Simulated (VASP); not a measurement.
# Sc (P-1) in VASP: further runs

One crystal, Sc, is run at these levels: PBEsol; tasks: equation of state.

Everything below comes from runs of VASP 6.6.1. Logs are shortened: lines on timing, memory, paths and dates and some standing lists are left out, and cuts for length are marked.

**1. The undisturbed crystal**

The typed cell holds 1 atom: a = 3.202 Å, b = 3.216 Å, c = 3.226 Å, α = 61.44°, β = 61.31°, γ = 62.16°.

This isn't the form of Sc at room conditions, which is hcp.

**2. Equation of state, PBEsol, 23.62 Å³/atom**

Contents of INCAR:

```
PREC = Accurate
ENCUT = 900
EDIFF = 1E-8
ISMEAR = 1
SIGMA = 0.05
LREAL = F
LASPH = T
NELM = 100
ALGO = Normal
ISIF = 2
LWAVE = F
LCHARG = F
GGA = PS
ADDGRID = F
```

Contents of KPOINTS:

```
Automatic mesh
0
Gamma
  12 12 12
```

Contents of POSCAR:

```
Sc
1.0
    3.1696164235      0.0000000000      0.0000000000
    1.4869339934      2.8154099469      0.0000000000
    1.5333461536      0.9170881146      2.6471674603
Sc
1
Direct
    0.0000000000      0.0000000000      0.0000000000
```

Potentials or basis: VASP PAW PBE potentials, release 64 (Sc_sv).

The run is started by

```bash
cat potpaw_PBE.64/Sc_sv/POTCAR > POTCAR
mpirun -np 1 vasp_std > vasp.out
```

OUTCAR:

```text
PREC = Accurate
   ENCUT = 900
   EDIFF = 1E-8
   ISMEAR = 1
   LREAL = F
   LASPH = T
   NELM = 100
   ISIF = 2
   GGA = PS

 ion  position               nearest neighbor table
   1  0.000  0.000  0.000-

  LATTYP: Found a triclinic cell.
 ALAT       =     5.4828030704
 B/A-ratio  =     0.5824933604
 C/A-ratio  =     0.5982217248
 COS(alpha) =     0.0001760715
 COS(beta)  =     0.3017446046
 COS(gamma) =     0.8601547047

  Lattice vectors:

 A1 = (  -3.0202801470,  -3.7324980615,  -2.6471674603)
 A2 = (  -1.5333461536,  -0.9170881146,  -2.6471674603)
 A3 = (   1.6826824301,  -2.8154099469,   0.0000000000)

Analysis of symmetry for initial positions (statically):
=====================================================================
 Subroutine PRICEL returns:
 Original cell was already a primitive cell.

 Routine SETGRP: Setting up the symmetry group for a
 triclinic supercell.

 Subroutine GETGRP returns: Found  2 space group operations
 (whereof  2 operations were pure point group operations)
 out of a pool of  2 trial point group operations.

The static configuration has the point symmetry S_2 .

Analysis of symmetry for dynamics (positions and initial velocities):
=====================================================================
 Subroutine PRICEL returns:
 Original cell was already a primitive cell.

 Routine SETGRP: Setting up the symmetry group for a
 triclinic supercell.

 Subroutine GETGRP returns: Found  2 space group operations
 (whereof  2 operations were pure point group operations)
 out of a pool of  2 trial point group operations.

The dynamic configuration has the point symmetry S_2 .

 Subroutine INISYM returns: Found  2 space group operations
 (whereof  2 operations are pure point group operations),
 and found     1 'primitive' translations

----------------------------------------------------------------------------------------

                                     Primitive cell

  volume of cell :      23.6227

  direct lattice vectors                    reciprocal lattice vectors
     3.169616423  0.000000000  0.000000000     0.315495589 -0.166626220 -0.125021566
     1.486933993  2.815409947  0.000000000     0.000000000  0.355188061 -0.123051811
     1.533346154  0.917088115  2.647167460     0.000000000  0.000000000  0.377762274

[... 82 lines left out ...]
   LREAL  =      F    real-space projection
   EDIFFG = 0.1E-06   stopping-criterion for IOM
   NSW    =      0    number of steps for IOM
   IBRION =     -1    ionic relax: 0-MD 1-quasi-New 2-CG
   NFREE  =      0    steps in history (QN), initial steepest desc. (CG)
   ISIF   =      2    stress and relaxation
   ISYM   =      2    0-nonsym 1-usesym 2-fastsym
   POTIM  = 0.5000    time-step for ionic-motion
   TEBEG  =    0.0;   TEEND  =   0.0 temperature during run
   PSTRESS=    0.0 pullay stress
   NELECT =      11.0000    total number of electrons
   NUPDOWN=      -1.0000    fix difference up-down
   EMIN   =  10.00;   EMAX   =-10.00  energy-range for DOS
   EFERMI =   0.00;   METHOD = LEGACY
   ISMEAR =     1;   SIGMA  =   0.05  broadening in eV -4-tet -1-fermi 0-gaus
   EFERMI_NEDOS =   21; number of points for ismear=-14 and -15
   IALGO  =     38    algorithm
   IMIX   =      4    mixing-type and parameters
     AMIX     =   0.40;   BMIX     =  1.00
     AMIX_MAG =   1.60;   BMIX_MAG =  1.00
  volume/ion in A,a.u.               =      23.62       159.41
  Fermi-wavevector in a.u.,A,eV,Ry     =   1.268905  2.397883 21.907014  1.610120
  Thomas-Fermi vector in A             =   2.401975
   LORBIT       =      0    0 simple, 1 ext, 2 COOP (PROOUT), +10 PAW based schemes
   GGA     = PS    functional components
   LHFCALC =     F    Hartree Fock is set to
   AEXX    =    0.0000 exact exchange contribution
   IVDW    =     0    specifies the selected vdW correction
   LEPSILON=     F    determine dielectric tensor
   LRPA    =     F    only Hartree local field effects (RPA)
 non-spin polarized calculation
 Methfessel and Paxton  Order N= 1 SIGMA  =   0.05
  energy-cutoff  :      900.00
  volume of cell :       23.62
 maximum number of plane-waves:      1463
   NGX = 15   NGY = 15   NGZ = 15

 number of electron      11.0000001 magnetization

 Free energy of the ion-electron system (eV)
  ---------------------------------------------------
  ext. energy  EPLUGINS =         0.00000000
  ---------------------------------------------------
  free energy    TOTEN  =        -6.55491700 eV

  energy without entropy =       -6.55477542  energy(sigma->0) =       -6.55486981

 E-fermi :   3.8883     XC(G=0): -10.1624

 val. band max:        3.8881817277   @ k =   0.1667   0.5000   0.3333
 cond. band min:       3.8892456030   @ k =   0.2500   0.4167   0.5000
 fundamental gap:      0.0010638752
 Fermi energy:         3.8883140567

 k-point     1 :       0.0000    0.0000    0.0000
  band No.  band energies     occupation
      1     -45.2330      2.00000
      2     -23.7177      2.00000
      3     -23.7145      2.00000
      4     -23.6930      2.00000
      5      -1.3910      2.00000
      6       5.3504      0.00000
      7       5.4345      0.00000
      8       5.7408      0.00000
      9       6.9322      0.00000
[... 265 lines left out ...]
 k-point    24 :       0.3333    0.1667    0.0000
  band No.  band energies     occupation
      1     -45.1775      2.00000
      2     -24.0045      2.00000
      3     -23.7888      2.00000
      4     -23.7780      2.00000
      5       0.9528      2.00000
      6       4.1713     -0.00000
      7       5.3439      0.00000
      8       6.2030      0.00000
      9       6.9109      0.00000

 [... further k-points ...]

------------------------ aborting loop because EDIFF is reached ----------------------------------------

  FORCE on cell =-STRESS in cart. coord.  units (eV):
  Direction    XX          YY          ZZ          XY          YZ          ZX
  --------------------------------------------------------------------------------------
  -------------------------------------------------------------------------------------
  Total        0.1744587     -0.0719844     -0.0664562      0.1641289      0.0690430      0.0795795
  in kB       11.8324179     -4.8822399     -4.5072995     11.1318097      4.6827432      5.3973656
  external PRESSURE =       0.8142929 kB  Pullay stress =       0.0000000 kB

 VOLUME and BASIS-vectors are now :
 -----------------------------------------------------------------------------
  energy-cutoff  :      900.00
  volume of cell :       23.62
      direct lattice vectors                 reciprocal lattice vectors
     3.169616423  0.000000000  0.000000000     0.315495589 -0.166626220 -0.125021566
     1.486933993  2.815409947  0.000000000     0.000000000  0.355188061 -0.123051811
     1.533346154  0.917088115  2.647167460     0.000000000  0.000000000  0.377762274

 POSITION                                       TOTAL-FORCE (eV/Angst)
 -----------------------------------------------------------------------------------
      0.00000      0.00000      0.00000         0.000000      0.000000      0.000000
 -----------------------------------------------------------------------------------
    total drift:                                0.000000      0.000000      0.000000

  FREE ENERGIE OF THE ION-ELECTRON SYSTEM (eV)
  ---------------------------------------------------
  free  energy   TOTEN  =        -6.5549170029 eV

  energy  without entropy=       -6.5547754182  energy(sigma->0) =       -6.55486981
```

It took 2.4 min on 1 thread of Intel Xeon 6975P-C (Granite Rapids), shared host; peak memory 0.55 GiB.

What came out:

```yaml
Free_energy: -6.5549 eV
Pressure: 0.1 GPa
Band_gap_on_the_k_mesh: none (metal or under the smearing width)
```

Caveat: the PAW data sets were made with another functional, which shifts forces and pressure a little.

**3. Equation of state, PBEsol, 25.08 Å³/atom**

INCAR is that of step 2.

KPOINTS is that of step 2.

Contents of POSCAR:

```
Sc
1.0
    3.2336663350      0.0000000000      0.0000000000
    1.5169811594      2.8723022436      0.0000000000
    1.5643311917      0.9356201402      2.7006600029
Sc
1
Direct
    0.0000000000      0.0000000000      0.0000000000
```

Potentials or basis: VASP PAW PBE potentials, release 64 (Sc_sv).

The run is started by

```bash
cat potpaw_PBE.64/Sc_sv/POTCAR > POTCAR
mpirun -np 1 vasp_std > vasp.out
```

Run time: 2.5 min. Hardware: 1 thread of Intel Xeon 6975P-C (Granite Rapids), shared host; peak memory 0.57 GiB.

Results (log left out):

| Property | Result |
| --- | --- |
| Free energy | -6.5411 eV |
| Pressure | -3.0 GPa |
| Band gap on the k mesh | none (metal or under the smearing width) |

Caveat: the PAW data sets were made with another functional, which shifts forces and pressure a little.

**4. Equation of state, PBEsol, 23.62 Å³/atom**

Contents of INCAR:

```
PREC = Accurate
ENCUT = 200
EDIFF = 1E-6
ISMEAR = 1
SIGMA = 0.2
LREAL = F
LASPH = T
NELM = 100
ALGO = Normal
ISIF = 2
LWAVE = F
LCHARG = F
GGA = PS
ADDGRID = F
```

Contents of KPOINTS:

```
Automatic mesh
0
Gamma
  2 2 2
```

Contents of POSCAR:

```
Sc
1.0
    3.1696164235      0.0000000000      0.0000000000
    1.4869339934      2.8154099469      0.0000000000
    1.5333461536      0.9170881146      2.6471674603
Sc
1
Direct
    0.0000000000      0.0000000000      0.0000000000
```

The run is started by

```bash
cat potpaw_PBE.64/Sc_sv/POTCAR > POTCAR
mpirun -np 1 vasp_std > vasp.out
```

Wall time 1.4 s (1 thread of Intel Xeon 6975P-C (Granite Rapids), shared host); peak memory 0.1 GiB.

The run converged, but a check on its numbers failed (symmetry, net force, bounds or a known fault of this set-up), so they aren't taken as properties of the crystal.

Caveat: the k mesh is coarse (spacing up to 1.19 Å⁻¹), so the values aren't converged; the cutoff lies under the usual one of these potentials, so the numbers hold a large basis-set error; the PAW data sets were made with another functional, which shifts forces and pressure a little.

**5. Equation of state, PBEsol, 25.08 Å³/atom**

INCAR is that of step 4.

KPOINTS is that of step 4.

Contents of POSCAR:

```
Sc
1.0
    3.2336663350      0.0000000000      0.0000000000
    1.5169811594      2.8723022436      0.0000000000
    1.5643311917      0.9356201402      2.7006600029
Sc
1
Direct
    0.0000000000      0.0000000000      0.0000000000
```

The run is started by

```bash
cat potpaw_PBE.64/Sc_sv/POTCAR > POTCAR
mpirun -np 1 vasp_std > vasp.out
```

Wall time 1.2 s (1 thread of Intel Xeon 6975P-C (Granite Rapids), shared host); peak memory 0.1 GiB.

The run converged, but a check on its numbers failed (symmetry, net force, bounds or a known fault of this set-up), so they aren't taken as properties of the crystal.

Caveat: the k mesh is coarse (spacing up to 1.16 Å⁻¹), so the values aren't converged; the cutoff lies under the usual one of these potentials, so the numbers hold a large basis-set error; the PAW data sets were made with another functional, which shifts forces and pressure a little.

**6. Equation of state, PBEsol, 23.62 Å³/atom**

Edit INCAR of step 5 so:

```diff
@@ -1,3 +1,3 @@
 PREC = Accurate
-ENCUT = 200
+ENCUT = 300
 EDIFF = 1E-6
```

KPOINTS is that of step 5.

Contents of POSCAR:

```
Sc
1.0
    3.1696164235      0.0000000000      0.0000000000
    1.4869339934      2.8154099469      0.0000000000
    1.5333461536      0.9170881146      2.6471674603
Sc
1
Direct
    0.0000000000      0.0000000000      0.0000000000
```

Potentials or basis: VASP PAW PBE potentials, release 64 (Sc_sv).

The run is started by

```bash
cat potpaw_PBE.64/Sc_sv/POTCAR > POTCAR
mpirun -np 1 vasp_std > vasp.out
```

Wall time 2.2 s (1 thread of Intel Xeon 6975P-C (Granite Rapids), shared host); peak memory 0.11 GiB.

These settings aren't checked as converged: the numbers below hold their error.

What came out:

| Item | Value |
| --- | --- |
| Free energy | -7.2609 eV |
| Pressure | -16.5 GPa |
| Band gap on the k mesh | none (metal or under the smearing width) |

Caveat: the k mesh is coarse (spacing up to 1.19 Å⁻¹), so the values aren't converged; the PAW data sets were made with another functional, which shifts forces and pressure a little.

**7. Equation of state, PBEsol, 25.08 Å³/atom**

INCAR is that of step 6.

KPOINTS is that of step 6.

Contents of POSCAR:

```
Sc
1.0
    3.2336663350      0.0000000000      0.0000000000
    1.5169811594      2.8723022436      0.0000000000
    1.5643311917      0.9356201402      2.7006600029
Sc
1
Direct
    0.0000000000      0.0000000000      0.0000000000
```

The run is started by

```bash
cat potpaw_PBE.64/Sc_sv/POTCAR > POTCAR
mpirun -np 1 vasp_std > vasp.out
```

Wall time 1.8 s (1 thread of Intel Xeon 6975P-C (Granite Rapids), shared host); peak memory 0.11 GiB.

The run converged, but some of its settings lie outside the range that counts as converged, so its numbers aren't taken as properties of the crystal.

Results:

```yaml
Free_energy: -7.1122 eV
Pressure: -17.1 GPa
Band_gap_on_the_k_mesh: none (metal or under the smearing width)
```

Caveat: the k mesh is coarse (spacing up to 1.16 Å⁻¹), so the values aren't converged; the PAW data sets were made with another functional, which shifts forces and pressure a little.

**8. Equation of state, PBEsol, 23.62 Å³/atom**

Edit INCAR of step 7 so:

```diff
@@ -1,3 +1,3 @@
 PREC = Accurate
-ENCUT = 300
+ENCUT = 350
 EDIFF = 1E-6
```

KPOINTS is that of step 7.

Contents of POSCAR:

```
Sc
1.0
    3.1696164235      0.0000000000      0.0000000000
    1.4869339934      2.8154099469      0.0000000000
    1.5333461536      0.9170881146      2.6471674603
Sc
1
Direct
    0.0000000000      0.0000000000      0.0000000000
```

The run is started by

```bash
cat potpaw_PBE.64/Sc_sv/POTCAR > POTCAR
mpirun -np 1 vasp_std > vasp.out
```

It took 1.9 s on 1 thread of Intel Xeon 6975P-C (Granite Rapids), shared host; peak memory 0.11 GiB.

The run converged, but some of its settings lie outside the range that counts as converged, so its numbers aren't taken as properties of the crystal.

Results:

```
Free energy            : -7.2597 eV
Pressure               : -16.4 GPa
Band gap on the k mesh : none (metal or under the smearing width)
```

Caveat: the k mesh is coarse (spacing up to 1.19 Å⁻¹), so the values aren't converged; the PAW data sets were made with another functional, which shifts forces and pressure a little.

**9. Equation of state, PBEsol, 25.08 Å³/atom**

INCAR is that of step 8.

KPOINTS is that of step 8.

Contents of POSCAR:

```
Sc
1.0
    3.2336663350      0.0000000000      0.0000000000
    1.5169811594      2.8723022436      0.0000000000
    1.5643311917      0.9356201402      2.7006600029
Sc
1
Direct
    0.0000000000      0.0000000000      0.0000000000
```

Potentials or basis: VASP PAW PBE potentials, release 64 (Sc_sv).

The run is started by

```bash
cat potpaw_PBE.64/Sc_sv/POTCAR > POTCAR
mpirun -np 1 vasp_std > vasp.out
```

Wall time 1.8 s (1 thread of Intel Xeon 6975P-C (Granite Rapids), shared host); peak memory 0.11 GiB.

The run converged, but some of its settings lie outside the range that counts as converged, so its numbers aren't taken as properties of the crystal.

What came out:

```yaml
Free_energy: -7.1112 eV
Pressure: -16.9 GPa
Band_gap_on_the_k_mesh: none (metal or under the smearing width)
```

Caveat: the k mesh is coarse (spacing up to 1.16 Å⁻¹), so the values aren't converged; the PAW data sets were made with another functional, which shifts forces and pressure a little.

**10. Equation of state, PBEsol, 23.62 Å³/atom**

Edit INCAR of step 9 so:

```diff
@@ -1,3 +1,3 @@
 PREC = Accurate
-ENCUT = 350
+ENCUT = 400
 EDIFF = 1E-6
```

KPOINTS is that of step 9.

Contents of POSCAR:

```
Sc
1.0
    3.1696164235      0.0000000000      0.0000000000
    1.4869339934      2.8154099469      0.0000000000
    1.5333461536      0.9170881146      2.6471674603
Sc
1
Direct
    0.0000000000      0.0000000000      0.0000000000
```

The run is started by

```bash
cat potpaw_PBE.64/Sc_sv/POTCAR > POTCAR
mpirun -np 1 vasp_std > vasp.out
```

It took 1.9 s on 1 thread of Intel Xeon 6975P-C (Granite Rapids), shared host; peak memory 0.13 GiB.

The run converged, but some of its settings lie outside the range that counts as converged, so its numbers aren't taken as properties of the crystal.

Results:

| Item | Value |
| --- | --- |
| Free energy | -7.2602 eV |
| Pressure | -16.1 GPa |
| Band gap on the k mesh | none (metal or under the smearing width) |

Caveat: the k mesh is coarse (spacing up to 1.19 Å⁻¹), so the values aren't converged; the PAW data sets were made with another functional, which shifts forces and pressure a little.

**11. Equation of state, PBEsol, 25.08 Å³/atom**

INCAR is that of step 10.

KPOINTS is that of step 10.

Contents of POSCAR:

```
Sc
1.0
    3.2336663350      0.0000000000      0.0000000000
    1.5169811594      2.8723022436      0.0000000000
    1.5643311917      0.9356201402      2.7006600029
Sc
1
Direct
    0.0000000000      0.0000000000      0.0000000000
```

The run is started by

```bash
cat potpaw_PBE.64/Sc_sv/POTCAR > POTCAR
mpirun -np 1 vasp_std > vasp.out
```

Wall time 1.8 s (1 thread of Intel Xeon 6975P-C (Granite Rapids), shared host); peak memory 0.13 GiB.

These settings aren't checked as converged: the numbers below hold their error.

Results:

* Free energy: -7.1116 eV
* Pressure: -16.7 GPa
* Band gap on the k mesh: none (metal or under the smearing width)

Caveat: the k mesh is coarse (spacing up to 1.16 Å⁻¹), so the values aren't converged; the PAW data sets were made with another functional, which shifts forces and pressure a little.

(Part 1 of 7 ends here.)
